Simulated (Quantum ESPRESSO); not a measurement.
Runs of Quantum ESPRESSO 7.5 on BaH2. The structure is hexagonal, space group P6_3/mmc (No. 194). The conventional cell has a = 4.462 Å, b = 4.462 Å, c = 6.055 Å, α = 90.00°, β = 90.00°, γ = 120.00°. Around Ba (site symmetry -6m2) lie 3 H at 2.58 Å. Around H (site symmetry -3m) lie 6 Ba at 2.99 Å and 8 H at 2.99 to 3.03 Å. Around H (site symmetry -6m2) lie 3 Ba at 2.58 Å. The cell comes from a database or a generator and needn't be the stable form of this composition.

```csv
level,potentials or basis,k mesh,form of the LDA correlation,mesh quality,gap on the mesh (eV),pressure (GPa)
AM05,GBRV 1.5 PBE,"6 × 6 × 4, shifted",-,not flagged,-,-1.4
LDA,GBRV 1.5 LDA,4 × 4 × 2,PZ81,coarse,(c),(b)
LDA,GBRV 1.5 LDA,4 × 4 × 4,PZ81,not flagged,1.80,-3.3
WC,GBRV 1.5 PBE,"6 × 6 × 4, shifted",-,not flagged,-,-2.2
LDA,GBRV 1.5 LDA,10 × 10 × 6,PZ81,not flagged,(a),-3.3
LDA,GBRV 1.5 LDA,"6 × 6 × 4, shifted",PZ81,not flagged,-,-3.3
LDA,GBRV 1.5 LDA,6 × 6 × 4,PZ81,not flagged,1.42,-3.3
PBEsol,GBRV 1.5 PBEsol,"6 × 6 × 4, shifted",-,not flagged,-,-2.1
```

Alike in all rows: task dielectric tensor; no spin polarisation; cell as given; cutoff (eV) 612; smearing fermi-dirac 0.05 eV.

Q: Estimate the missing entries.

A: (a) 1.49; (b) -3.2; (c) 1.79.

Caveats: some runs use coarse meshes; the cell is more than 3 GPa from zero pressure, which shifts response properties (some runs); on a mesh that holds Γ this program's dielectric tensor can be off by some percent beyond the error of the mesh (some runs); spin-orbit coupling is left out, which moves the levels of the heavy elements (some runs); the potentials were made for another functional, which shifts forces and pressure (some runs).

A k mesh can miss the band edges, and the runs leave out spin-orbit coupling on Ba.

Run times: 8 timed runs behind this (inputs of 6 atoms) took 2.8 to 13 min of wall time each (median 4.4 min), on one thread of Arm Neoverse V1. The hosts were shared with other jobs.
